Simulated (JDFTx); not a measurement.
Here is a JDFTx 1.7.0 (patched build) calculation.

SiRu.in

```
lattice \
    5.5106758377     0.0000000000     0.0000000000 \
    0.0000000000     5.5106758377     0.0000000000 \
    0.0000000000     0.0000000000     5.5106758377
coords-type Lattice
ion Ru     0.0000000000     0.0000000000     0.0000000000 1
ion Si     0.5000000000     0.5000000000     0.5000000000 1

ion-species pseudo/Ru.upf
ion-species pseudo/Si.upf
elec-cutoff 44 352
elec-ex-corr lda-PW
kpoint-folding 9 9 9
elec-smearing Gauss 0.00091873305
elec-n-bands 16
electronic-SCF nIterations 100 energyDiffThreshold 1e-09
electronic-minimize nIterations 30 energyDiffThreshold 1e-7
converge-empty-states yes
forces-output-coords Cartesian

dump-name run.$VAR
dump End Ecomponents EigStats BandEigs Kpoints Forces Stress
```

Potentials or basis: PseudoDojo-SR-LDA-0.4.1-standard with smoothed tails.

Run with:

```bash
$ jdftx -c 1 -i SiRu.in -o SiRu.out
```

(1) Estimate the pressure.

(2) What does it give for the band gap on the k mesh?

## Answers

(1) -6.2 GPa.

(2) none (metal or under the smearing width).

Cost: the LDA single point behind this (2 atoms in its input) needed 52 s of wall time on one thread of Intel Xeon Platinum 8375C (Ice Lake). The host was shared, so the time is rough.
